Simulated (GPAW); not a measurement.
# SnS (Fm-3m) in GPAW: single point with LDA

Aim: the single point of SnS with LDA.

Everything below comes from runs of GPAW 26.7.0. Logs are shortened: lines on timing, memory, paths and dates and some standing lists are left out, and cuts for length are marked. The log counts tension as positive stress, the text compression.

### Step 1. The crystal as given

It takes space group Fm-3m (No. 225, cubic). Conventional cell: a = 5.800 Å, b = 5.800 Å, c = 5.800 Å, α = 90.00°, β = 90.00°, γ = 90.00°. Around Sn (site symmetry m-3m) lie 6 S at 2.90 Å. Around S (site symmetry m-3m) lie 6 Sn at 2.90 Å.

Measurements of this composition are mostly on another form, of space group No. 62.

### Step 2. Single point, LDA

Contents of run.py:

```python
from ase import Atoms
from ase.dft.bandgap import bandgap
from ase.io import write
from ase.units import GPa
from gpaw import GPAW, PW

atoms = Atoms(['Sn', 'S'],
              cell=[[0.0, 2.9, 2.9],
                    [2.9, 0.0, 2.9],
                    [2.9, 2.9, 0.0]],
              scaled_positions=[[0.5, 0.5, 0.5],
                                [0.0, 0.0, 0.0]],
              pbc=True)

calc = GPAW(mode=PW(450),
            xc='LDA',
            kpts={'size': (7, 7, 7), 'gamma': True},
            occupations={'name': 'fermi-dirac', 'width': 0.05},
            nbands=19,
            maxiter=120,
            txt='gpaw.txt')
atoms.calc = calc
energy = atoms.get_potential_energy()
forces = atoms.get_forces()
stress = atoms.get_stress()
calc.write('gs.gpw')
write('result.traj', atoms)
print(f'Energy: {energy:.6f} eV')
print('Forces (eV/A):')
print(forces.round(4))
print('Stress (GPa):', (stress / GPa).round(3))
print('Fermi level:', round(calc.get_fermi_level(), 4), 'eV')
print(f'Gap: {bandgap(calc)[0]:.4f} eV, direct: {bandgap(calc, direct=True)[0]:.4f} eV')
```

Potentials or basis: the program's PAW data sets (release 1.2.1) made for this functional, pw.

The run is started by

```bash
$ OMP_NUM_THREADS=1 python run.py
```

gpaw.txt:

```text
__  _  _
 | _ |_)|_||  |
 |__||  | ||/\| - 26.7.0

Input parameters:
  mode=PW(ecut=450.00000000000006),
  kpts=MonkhorstPack(size=(7, 7, 7), gamma=True),
  maxiter=120,
  nbands=19,
  occupations=Occupations(name='fermi-dirac', width=0.05),
  xc=XC(name='LDA')

Diagonalizing LCAO Hamiltonian
Converting LCAO to pw mode

                Sn

       S

Atoms  # Å, Bohr magnetons
|   | symbol |        x |        y |        z |    initial magnetic moments |
|---|--------|----------|----------|----------|-----------------------------|
| 0 |     Sn | 2.900000 | 2.900000 | 2.900000 | ( 0.0000,  0.0000,  0.0000) |
| 1 |      S | 0.000000 | 0.000000 | 0.000000 | ( 0.0000,  0.0000,  0.0000) |

Unit cell  # Å
| periodic |        x |        y |        z |  lengths |    angles |
|----------|----------|----------|----------|----------|-----------|
|      yes | 0.000000 | 2.900000 | 2.900000 | 4.101219 | 60.000000 |
|      yes | 2.900000 | 0.000000 | 2.900000 | 4.101219 | 60.000000 |
|      yes | 2.900000 | 2.900000 | 0.000000 | 4.101219 | 60.000000 |

Number of symmetries: 48
Symmetry operations  # r_c * U_cc + t_c -> r_c
|    | kind |            matrix            |
|----|------|------------------------------|
|  0 |  σ   |  1, 0, 0,  1, 0,-1,  1,-1, 0 |
|  1 |  C2  |  1, 0, 0,  1,-1, 0,  1, 0,-1 |
|  2 |  E   |  1, 0, 0,  0, 1, 0,  0, 0, 1 |
|  3 |  σ   |  1, 0, 0,  0, 0, 1,  0, 1, 0 |
|  4 |  C4  |  1, 0,-1,  1, 0, 0,  1,-1, 0 |
|  5 |  S6  |  1, 0,-1,  1,-1, 0,  1, 0, 0 |
|  6 |  σ   |  1, 0,-1,  0, 1,-1,  0, 0,-1 |
|  7 |  C3  |  1, 0,-1,  0, 0,-1,  0, 1,-1 |
|  8 |  S6  |  1,-1, 0,  1, 0, 0,  1, 0,-1 |
|  9 |  C4  |  1,-1, 0,  1, 0,-1,  1, 0, 0 |
| 10 |  C3  |  1,-1, 0,  0,-1, 1,  0,-1, 0 |
| 11 |  σ   |  1,-1, 0,  0,-1, 0,  0,-1, 1 |
| 12 |  σ   |  0, 1, 0,  1, 0, 0,  0, 0, 1 |
| 13 |  C4  |  0, 1, 0,  0, 1,-1, -1, 1, 0 |
| 14 |  C3  |  0, 1, 0,  0, 0, 1,  1, 0, 0 |
| 15 |  S6  |  0, 1, 0, -1, 1, 0,  0, 1,-1 |
| 16 |  C2  |  0, 1,-1,  1, 0,-1,  0, 0,-1 |
| 17 |  σ   |  0, 1,-1,  0, 1, 0, -1, 1, 0 |
| 18 |  S4  |  0, 1,-1,  0, 0,-1,  1, 0,-1 |
| 19 |  C4  |  0, 1,-1, -1, 1, 0,  0, 1, 0 |
| 20 |  C3  |  0, 0, 1,  1, 0, 0,  0, 1, 0 |
| 21 |  σ   |  0, 0, 1,  0, 1, 0,  1, 0, 0 |
| 22 |  S6  |  0, 0, 1,  0,-1, 1, -1, 0, 1 |
| 23 |  C4  |  0, 0, 1, -1, 0, 1,  0,-1, 1 |
| 24 |  S4  |  0, 0,-1,  1, 0,-1,  0, 1,-1 |
| 25 |  C3  |  0, 0,-1,  0, 1,-1,  1, 0,-1 |
| 26 |  C2  |  0, 0,-1,  0,-1, 0, -1, 0, 0 |
| 27 |  S6  |  0, 0,-1, -1, 0, 0,  0,-1, 0 |
| 28 |  S4  |  0,-1, 1,  1,-1, 0,  0,-1, 0 |
| 29 |  C4  |  0,-1, 1,  0, 0, 1, -1, 0, 1 |
| 30 |  C2  |  0,-1, 1,  0,-1, 0,  1,-1, 0 |
| 31 |  σ   |  0,-1, 1, -1, 0, 1,  0, 0, 1 |
| 32 |  C3  |  0,-1, 0,  1,-1, 0,  0,-1, 1 |
| 33 |  S6  |  0,-1, 0,  0, 0,-1, -1, 0, 0 |
| 34 |  S4  |  0,-1, 0,  0,-1, 1,  1,-1, 0 |
| 35 |  C2  |  0,-1, 0, -1, 0, 0,  0, 0,-1 |
| 36 |  C2  | -1, 1, 0,  0, 1, 0,  0, 1,-1 |
| 37 |  S6  | -1, 1, 0,  0, 1,-1,  0, 1, 0 |
| 38 |  S4  | -1, 1, 0, -1, 0, 1, -1, 0, 0 |
| 39 |  C3  | -1, 1, 0, -1, 0, 0, -1, 0, 1 |
| 40 |  S6  | -1, 0, 1,  0, 0, 1,  0,-1, 1 |
| 41 |  C2  | -1, 0, 1,  0,-1, 1,  0, 0, 1 |
| 42 |  C3  | -1, 0, 1, -1, 1, 0, -1, 0, 0 |
| 43 |  S4  | -1, 0, 1, -1, 0, 0, -1, 1, 0 |
| 44 |  C2  | -1, 0, 0,  0, 0,-1,  0,-1, 0 |
| 45 |  i   | -1, 0, 0,  0,-1, 0,  0, 0,-1 |
| 46 |  σ   | -1, 0, 0, -1, 1, 0, -1, 0, 1 |
| 47 |  C2  | -1, 0, 0, -1, 0, 1, -1, 1, 0 |

BZ-sampling:
  Number of BZ points: 343
  Number of IBZ points: 20

  Monkhorst-Pack size: [7, 7, 7]
  Monkhorst-Pack shift: [0, 0, 0]

K-points  # in reciprocal-cell coordinates
|     |                                coordinates |     weight |
|-----|--------------------------------------------|------------|
|   0 | (  0.00000000,   0.00000000,   0.00000000) | 0.00291545 |
|   1 | (  0.14285714,   0.14285714,   0.00000000) | 0.01749271 |
|   2 | (  0.14285714,   0.14285714,   0.14285714) | 0.02332362 |
|   3 | (  0.28571429,   0.14285714,   0.14285714) | 0.03498542 |
|   4 | (  0.28571429,   0.28571429,   0.00000000) | 0.01749271 |
|   5 | (  0.28571429,   0.28571429,   0.14285714) | 0.06997085 |
|   6 | (  0.28571429,   0.28571429,   0.28571429) | 0.02332362 |
|   7 | (  0.42857143,  -0.28571429,  -0.28571429) | 0.03498542 |
|   8 | (  0.42857143,   0.28571429,  -0.42857143) | 0.13994169 |
|   9 | (  0.42857143,   0.28571429,  -0.28571429) | 0.06997085 |
| ... |                                            |            |
|  19 | (  0.42857143,   0.42857143,   0.42857143) | 0.02332362 |

Plane wave coefficients: 1067
Cutoff: 450.00000000000006 eV

Spin-components: 1 (collinear spins)
Bands:           19
Projectors:      11
Spin-degeneracy: 2
Datatype:        complex128

Parallelization:
  kpt:    1
  domain: 1
  band:   1

Density:
  Valence electrons: 20.0
  Components: 1
  Grid points: [21 21 21]
  Charge: 0.0  # |e|

Potential:
  Grid points: [21 21 21]

species:
  Sn:
    name:    Tin
    Z:       50.0
    valence: 14
    core:    36
    charge:  0.0  # [|e|]
    compensation charges:
      type: gauss
      rc: 0.38  # [Å]
      lmax: 2
    cutoffs:
      filter: 2.23  # [Å]
      core: 2.35  # [Å]
    projectors
    | kind |    occ | energy [eV] | rcut [Å] |
    |------|--------|-------------|----------|
    |   5s |  2.000 |     -10.799 |    1.201 |
    |   5p |  2.000 |      -3.869 |    1.270 |
    |   4d | 10.000 |     -25.910 |    1.185 |
    |    s |        |      16.413 |    1.201 |
    |    p |        |      23.342 |    1.270 |
    |    d |        |       1.302 |    1.185 |

    Using partial waves for Sn as LCAO basis

  S:
    name:    Sulfur
    Z:       16.0
    valence: 6
    core:    10
    charge:  0.0  # [|e|]
    compensation charges:
      type: gauss
      rc: 0.24  # [Å]
      lmax: 2
    cutoffs:
      filter: 1.77  # [Å]
      core: 1.66  # [Å]
    projectors
    | kind |    occ | energy [eV] | rcut [Å] |
    |------|--------|-------------|----------|
    |   3s |  2.000 |     -17.278 |    0.974 |
    |   3p |  4.000 |      -7.106 |    0.979 |
    |    s |        |       9.933 |    0.974 |
    |    p |        |      20.105 |    0.979 |
    |    d |        |       0.000 |    0.900 |

    Using partial waves for S as LCAO basis

Reference energy: -178690.170754  # eV

eigensolver:
  PPCG
  Converge bands: occupied
  niter=2

density mixing:
  MSR1-Mixer
  Pratt-step length: 0.05
  Maximum mixing coefficient: 0.75
  Old densities: 10
  SVD Regularization: 0.005
  Good broyden scale: 1.0
  Trust region scale: 1.0
  Backstep threshold: 4.0
  History deletion threshold: 6.0
  Fourier metric: weight=20.0, sigma=0.015

occupation numbers:
  Fermi-Dirac:
    width: 0.0500  # eV

poisson solver:
  ecut: 3600.0000000000005  # eV

xc functional:
  name: None

convergence criteria:
- Maximum [total energy] change in last 3 cyles: 0.0005 eV / valence electron
- Maximum integral of absolute [dens]ity change: 0.0001 electrons / valence electron
- Maximum integral of absolute [eigenst]ate change: 4e-08 eV^2 / valence electron
maximum number of iterations: 120

SCF iterations
|iter     | |      energy | eigst |  dens |
|---------|-|-------------|-------|-------|
|iter:   1| |  -10.486868 | -0.17 |       |
|iter:   2| |  -10.420121 | -2.26 | -1.25 |
|iter:   3| |  -10.209320 | -2.19 | -1.30 |
|iter:   4| |  -10.207149 | -4.29 | -1.90 |
|iter:   5| |  -10.206779c| -4.95 | -2.29 |
|iter:   6| |  -10.206779c| -6.38 | -3.37 |
|iter:   7| |  -10.206780c| -7.38 | -3.86 |
|iter:   8| |  -10.206780c| -7.84c| -4.83c|

Converged in 8 steps
Energy contributions relative to reference atoms: (reference = -178690.170754)

Energy contributions:
  Kinetic:           8.441561
  Coulomb:          -9.324908
  Zero:              0.065439
  External:          0.000000
  Xc:               -9.388860
  Entropy:          -0.000022
  Spinorbit:         0.000000
  ----------------------------
  Free energy:     -10.206791
  Extrapolated:    -10.206780

dipole moment: (-18.603894, -18.603894, -18.603894)  # |e|*Ang

Fermi level: 6.287
Eigenvalues  # (at kpt = [0.000, 0.000, 0.000])
| band index |      eig [eV] | occ [0-2] |
|------------|---------------|-----------|
|          0 |       -15.437 |     2.000 |
|        ... |               |           |
|          2 |       -15.436 |     2.000 |
|          3 |       -15.436 |     2.000 |
|          4 |       -15.436 |     2.000 |
|          5 |        -7.909 |     2.000 |
|          6 |         1.124 |     2.000 |
|          7 |         3.495 |     2.000 |
[... 9 lines left out ...]
|         17 |        14.198 |     0.000 |
|         18 |        14.629 |     0.000 |

Gap: 0.884 eV
Transition (v -> c):
  (s=0, k=12, n=9, [0.43, 0.29, 0.29]) -> (s=0, k=12, n=10, [0.43, 0.29, 0.29])
No difference between direct/indirect transitions

Forces  # eV/Ang
|        x |       y |        z |
|----------|---------|----------|
| -0.00000 | 0.00000 |  0.00000 |  # Sn   0
| -0.00000 | 0.00000 | -0.00000 |  # S    1

Stress tensor  # eV/Ang^3
|        x |        y |        z |
|----------|----------|----------|
| 0.028508 | 0.000000 | 0.000000 |
| 0.000000 | 0.028508 | 0.000000 |
| 0.000000 | 0.000000 | 0.028508 |

# Writing to gs.gpw (mode='')
```

It took 9.3 s on 1 thread of Arm Neoverse V1, shared host; peak memory 0.14 GiB.

Results:

- Free energy: -10.2068 eV
- Pressure: -4.6 GPa

Levels at points of the mesh, in eV from the Fermi level:
```tsv
k point	band 6	band 7	band 8	band 9	band 10	band 11	band 12	band 13	band 14	band 15
(0.00, 0.00, 0.00)	-14.20	-5.16	-2.79	-2.79	-2.79	4.45	4.45	4.45	5.67	5.67
```

Caveat: the cutoff is short for stress and forces, so pressures can be off by a GPa or more; this odd mesh misses L, where the gap lies, so gap, dielectric constants and Born charges aren't listed.
